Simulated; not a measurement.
# Compressing AuSb2: a fit and a missing row

AuSb2, Fm-3m, a = 6.881 Å. The structure is a COD entry; whether it is the stable form wasn't checked. The program: PBE, PAW, 420 eV, Γ-centred 10×10×10 mesh on 3 atoms, Gaussian smearing 0.10 eV; no spin polarisation. Symmetry fixes shape and atoms, so the cell is only scaled; pressure is positive in compression.

```
V (Å³/atom) P (GPa)
     23.895        ?
     24.710     8.54
     25.524     5.17
     26.339     2.35
     27.153     0.00
     27.968    -1.96
     28.783    -3.60
     29.869    -5.36
```

Task: Take V0 = 27.153 Å³/atom, fit the third-order Birch–Murnaghan form to the other rows, and predict the missing pressure.

Result: With the Eulerian strain f = ½[(V0/V)^(2/3) − 1] and y = P/[3f(1 + 2f)^(5/2)], the form is the line y = B0 + 1.5 B0 (B0′ − 4) f. Rows (f, y): 0.03244, 75.0; 0.02105, 73.8; 0.01025, 72.6; -0.00976, 70.3; -0.01906, 69.4; -0.03079, 68.0. Means f = 0.0006883, y = 71.517; Σ(Δf)² = 0.003004, ΣΔfΔy = 0.3327; the slope is their ratio. y = 71.44 + 110.7 f GPa, so B0 = 71.4 GPa and B0′ = 4 + 2 × (110.7)/(3 × 71.44) = 5.03. At V = 23.895, f = 0.04447, y = 76.36 and P = 12.61 GPa. The run gave 12.58 GPa, so the fit is 0.03 GPa too high, a small miss on the scale of the series.

Spin–orbit coupling is left out, which can shift energies with elements as heavy as these.

Wall times with 3 atoms in the input, where recorded: PBE single point (7 runs), 5.6 to 9.7 s each; PBE cell relaxation, 28 s. They ran on one thread of Arm Neoverse V1. Launch command: `dft run input.yaml --threads 1 --pin off --max-ram 2560MiB --backend cpu --events-out ev --progress --plain --runs-dir out`. This isn't a like-for-like benchmark. The hosts were shared, and the program was a development build.
